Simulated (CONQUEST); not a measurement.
# Si2Ni (Fm-3m) in CONQUEST: reference runs

How does Si2Ni come out in PBEsol? The cell is run as given and disturbed.

Everything below comes from runs of CONQUEST 1.3. Logs are shortened: lines on timing, memory, paths and dates and some standing lists are left out, and cuts for length are marked.

### Step 1. The structure

The structure is cubic, space group Fm-3m (No. 225). The conventional cell has a = 5.406 Å, b = 5.406 Å, c = 5.406 Å, α = 90.00°, β = 90.00°, γ = 90.00°. Ni (site symmetry m-3m) is surrounded by 8 Si at 2.34 Å. Si (site symmetry -43m) is surrounded by 4 Ni at 2.34 Å.

### Step 2. Single point, PBEsol, collinear spin, ferromagnetic start

File Conquest_input:

```
IO.Title Si2Ni
IO.Coordinates coords.dat
IO.FractionalAtomicCoords T
IO.Iprint 2
IO.Iprint_init 1
General.NumberOfSpecies 2
General.PseudopotentialType hamann
AtomMove.TypeOfRun static
AtomMove.FullStress T
Grid.GridCutoff 150
DM.SolutionMethod diagon
Diag.MPMesh T
Diag.GammaCentred T
Diag.MPMeshX 7
Diag.MPMeshY 7
Diag.MPMeshZ 5
Diag.kT 0.00183747
minE.SCTolerance 1e-6
SC.MaxIters 100
IO.AtomChargeOutput T
Spin.SpinPolarised T
Spin.FixSpin F
SC.LinearMixingFactor 0.3
SC.MaxPulay 8
IO.DumpChargeDensity T
IO.DumpESPot T
%block ChemicalSpeciesLabel
1 58.690 Ni
2 28.090 Si
%endblock
%block Ni
Atom.SpinNeUp 9.5000
Atom.SpinNeDn 8.5000
%endblock
%block Si
Atom.SpinNeUp 2.0000
Atom.SpinNeDn 2.0000
%endblock
```

File coords.dat:

```
    7.2237034782     0.0000000000     0.0000000000
    0.0000000000     7.2237034782     0.0000000000
    0.0000000000     0.0000000000    10.2158594297
6
  0.0000000000   0.0000000000   0.0000000000 1 T T T
  0.5000000000   0.5000000000   0.5000000000 1 T T T
  0.0000000000   0.5000000000   0.2500000000 2 T T T
  0.5000000000   0.0000000000   0.7500000000 2 T T T
  0.0000000000   0.5000000000   0.7500000000 2 T T T
  0.5000000000   0.0000000000   0.2500000000 2 T T T
```

Potentials or basis: PseudoDojo NC PBEsol, DZP, grid cutoff 150 Ha.

On the command line:

```bash
$ OMP_NUM_THREADS=1 Conquest
```

The program printed:

```text
Simulation cell dimensions:     7.2237 a0 x     7.2237 a0 x    10.2159 a0

      Atomic coordinates (a0)
         Atom         X         Y         Z  Species
            1    0.0000    0.0000    0.0000        1
            2    3.6119    3.6119    5.1079        1
            3    0.0000    3.6119    2.5540        2
            4    3.6119    0.0000    7.6619        2
            5    0.0000    3.6119    7.6619        2
            6    3.6119    0.0000    2.5540        2

         Monkhorst-Pack mesh:   7 x   7 x   5 gamma-centred
        This calculation includes non-local pseudopotentials,
         with a maximum core radius of      7.03599865

    Job title: Si2Ni
    Job to be run: static calculation

    Ground state search:
      Support functions represented with PAO basis
      1:1 PAO to SF mapping
      Spin-polarised electrons; population difference free
      Solving for the K matrix using diagonalisation
      Using Fermi-Dirac smearing

    Integration grid size:     40 x   40 x   60

    Integration grid spacing:  0.181 a0 x 0.181 a0 x 0.170 a0

    Number of species:  2
    --------------------------------------------------------
    |   #  mass (au)  Charge (e)  SF Rad (a0)  NSF  Label  |
    --------------------------------------------------------
    |   1     58.690      18.000        6.863   19  Ni     |
    |   2     28.090       4.000        7.224   13  Si     |
    --------------------------------------------------------
          SCF tolerance:                 0.00000100
          SCF iterations:               100

    LibXC version:  6. 2. 2
    Using the GGA functional Perdew, Burke & Ernzerhof SOL
    Using the GGA functional Perdew, Burke & Ernzerhof SOL

           radial cut-off to be used is taken to be max PAO cut-off radius for this species:    6.541576

           greatest ang. mom. for making density from PAOs:  2

           radial cut-off to be used is taken to be max PAO cut-off radius for this species:    7.035999

           greatest ang. mom. for making density from PAOs:  2
    Minimum blocs/proc is     1500. Maximum blocs/proc is     1500
    set_atom_dens: In set_atomic_density, electrons (spin=1):      27.000000000000
    set_atom_dens: In set_atomic_density, electrons (spin=2):      25.000000000000
 matrix_size & matrix_size_padH =           90          90

    Screened ion int: energy:    -291.832775111326 Ha

    new_SC_potl: Starting.  Tolerance:  0.10000E-05

    PulayMixSC: Starting Pulay mixing, A_up =  0.300 A_dn =  0.300
    PulayMixSC: Spin populations are to be relaxed.
          Harris-Foulkes Energy            :      -352.315611458042497 Ha
          GroundState Energy (E-(1/2)TS)   :      -352.315800347306151 Ha
          Free Energy (E-TS)               :      -352.315989236569806 Ha
          DFT Total Energy                 :      -352.111115263038585 Ha
          Total number of electrons        :        51.999999999998558
          Number of electrons spin up      :        26.999999999997655
          Number of electrons spin down    :        25.000000000000902
          Spin polarisation (NeUP - NeDN)  :         1.999999999996753
    PulayMixSC: Pulay iteration     1 residual:              0.64394E-02
          Harris-Foulkes Energy            :      -352.303970590347092 Ha
          GroundState Energy (E-(1/2)TS)   :      -352.304222959807930 Ha
          Free Energy (E-TS)               :      -352.304475329268712 Ha
          DFT Total Energy                 :      -352.105297046469332 Ha
          Total number of electrons        :        52.000024913105882
          Number of electrons spin up      :        26.738791734104488
          Number of electrons spin down    :        25.261233179001394
          Spin polarisation (NeUP - NeDN)  :         1.477558555103094
    PulayMixSC: Pulay iteration     2 residual:              0.58348E-02
          Harris-Foulkes Energy            :      -352.278163722472357 Ha
          GroundState Energy (E-(1/2)TS)   :      -352.278396298484267 Ha
          Free Energy (E-TS)               :      -352.278628874496178 Ha
          DFT Total Energy                 :      -352.268893194667157 Ha
          Total number of electrons        :        52.000034210187707
          Number of electrons spin up      :        26.639462842574083
          Number of electrons spin down    :        25.360571367613620
          Spin polarisation (NeUP - NeDN)  :         1.278891474960464
    PulayMixSC: Pulay iteration     3 residual:              0.33189E-02
          Harris-Foulkes Energy            :      -352.277974797996023 Ha
          GroundState Energy (E-(1/2)TS)   :      -352.278282569032285 Ha
          Free Energy (E-TS)               :      -352.278590340068547 Ha
          DFT Total Energy                 :      -352.274894816413394 Ha
          Total number of electrons        :        52.000084733290912
          Number of electrons spin up      :        26.098751321724905
          Number of electrons spin down    :        25.901333411566007
          Spin polarisation (NeUP - NeDN)  :         0.197417910158897
    PulayMixSC: Pulay iteration     4 residual:              0.75137E-03
          Harris-Foulkes Energy            :      -352.278719896820007 Ha
          GroundState Energy (E-(1/2)TS)   :      -352.279022420433876 Ha
          Free Energy (E-TS)               :      -352.279324944047687 Ha
          DFT Total Energy                 :      -352.269407134285530 Ha
          Total number of electrons        :        52.000083039261469
          Number of electrons spin up      :        26.132888946075010
          Number of electrons spin down    :        25.867194093186455
          Spin polarisation (NeUP - NeDN)  :         0.265694852888554
    PulayMixSC: Pulay iteration     5 residual:              0.10736E-02
          Harris-Foulkes Energy            :      -352.277816049044020 Ha
          GroundState Energy (E-(1/2)TS)   :      -352.278123556343132 Ha
          Free Energy (E-TS)               :      -352.278431063642245 Ha
          DFT Total Energy                 :      -352.275698224552116 Ha
          Total number of electrons        :        52.000083175148973
          Number of electrons spin up      :        26.035393457941623
          Number of electrons spin down    :        25.964689717207349
          Spin polarisation (NeUP - NeDN)  :         0.070703740734274
    PulayMixSC: Pulay iteration     6 residual:              0.48869E-03
          Harris-Foulkes Energy            :      -352.277657359287787 Ha
          GroundState Energy (E-(1/2)TS)   :      -352.277965799083177 Ha
          Free Energy (E-TS)               :      -352.278274238878510 Ha
          DFT Total Energy                 :      -352.276847921490969 Ha
          Total number of electrons        :        52.000082915005954
          Number of electrons spin up      :        26.018842224252314
          Number of electrons spin down    :        25.981240690753641
          Spin polarisation (NeUP - NeDN)  :         0.037601533498673
    PulayMixSC: Pulay iteration     7 residual:              0.30216E-03
          Harris-Foulkes Energy            :      -352.277561194586553 Ha
          GroundState Energy (E-(1/2)TS)   :      -352.277869126081555 Ha
          Free Energy (E-TS)               :      -352.278177057576556 Ha
          DFT Total Energy                 :      -352.277560983235446 Ha
          Total number of electrons        :        52.000081780819073
          Number of electrons spin up      :        25.999230391585353
          Number of electrons spin down    :        26.000851389233720
          Spin polarisation (NeUP - NeDN)  :        -0.001620997648367
    PulayMixSC: Pulay iteration     8 residual:              0.76646E-05
          Harris-Foulkes Energy            :      -352.277561103162384 Ha
          GroundState Energy (E-(1/2)TS)   :      -352.277869065483003 Ha
          Free Energy (E-TS)               :      -352.278177027803679 Ha
          DFT Total Energy                 :      -352.277560193492207 Ha
          Total number of electrons        :        52.000081844115243
          Number of electrons spin up      :        26.001024149235619
          Number of electrons spin down    :        25.999057694879621
          Spin polarisation (NeUP - NeDN)  :         0.001966454355998
    PulayMixSC: Pulay iteration     9 residual:              0.10650E-04
          Harris-Foulkes Energy            :      -352.277560996047555 Ha
          GroundState Energy (E-(1/2)TS)   :      -352.277868910211566 Ha
          Free Energy (E-TS)               :      -352.278176824375578 Ha
          DFT Total Energy                 :      -352.277560994847306 Ha
          Total number of electrons        :        52.000081570244326
          Number of electrons spin up      :        26.000072464077597
          Number of electrons spin down    :        26.000009106166729
          Spin polarisation (NeUP - NeDN)  :         0.000063357910868
    PulayMixSC: Pulay iteration    10 residual:              0.61460E-06
    PulayMixSC: Reached SCF tolerance of  0.61460E-06 after     10 iterations
      | Number of electrons (u/d)=        26.000072       26.000009
      |* band energy as 2Tr[K.H] =       -60.736570140755362 Ha
      |  screened ion-ion energy =      -291.832775111325873 Ha
      |  Ha correction           =        -1.809087878816798 Ha
      |  XC correction           =         2.100883501681227 Ha
      | GS Energy as E-(1/2)TS   =      -352.277868910211566 Ha
      | Free Energy as E-TS      =      -352.278176824375578 Ha
      |* Harris-Foulkes energy   =      -352.277560996047555 Ha
      |* DFT total energy        =      -352.277560994847306 Ha
      |  estimated accuracy      =        -0.000000001200249 Ha

    force: Forces on atoms (Ha/a0)
    force:  Atom   X              Y              Z
    force:     1  -0.0000000000   0.0000000000   0.0000000000
    force:     2   0.0000000000   0.0000000000   0.0000000000
    force:     3  -0.0000000000   0.0000000000  -0.0000000003
    force:     4  -0.0000000000  -0.0000000000   0.0000000003
    force:     5  -0.0000000000  -0.0000000000   0.0000000003
    force:     6   0.0000000000   0.0000000000  -0.0000000003

    force: Maximum force :        0.00000000(Ha/a0) on atom         6 in z direction
    force: Force Residual:        0.00000000 Ha/a0
    force: Total stress:         -2.30752045     0.00000000     0.00000000 GPa
                             0.00000000    -2.30752045     0.00000000
                             0.00000000     0.00000000    -2.24656231
    force: Average pressure:      2.28720107 GPa

    force: Finished force
    get_E_and_F: Change in energy during last step of electronic optimisation:  0.10711E-06

    BIBLIOGRAPHY: Please consider citing the following references in the conquest.bib file

    CONQUEST:         Bowler2002pt, Miyazaki2004, Nakata2020
    Basis:            Bowler2019
    DM:               Bowler:2006xr
    Pseudopotentials: Hamann2013, Bowler2019
    XC references from LibXC:
```

It took 2.9 min on 1 thread of Intel Xeon 6975P-C (Granite Rapids), shared host; peak memory 1.2 GiB.

Results:

- Free energy: -9585.9775 eV
- Pressure: 2.3 GPa
- Band gap on the k mesh: none (metal or under the smearing width)
- Net moment: 0.00 μB per cell
- Mulliken charges: Ni -0.64; Si +0.32 e

Caveat: Mulliken charges move with the basis; the box holds several primitive cells, so bands are folded and the points are those of the box's own zone; the basis of atomic orbitals isn't converged, which shifts pressures, moduli and gaps.

[end of part 1 of 2]
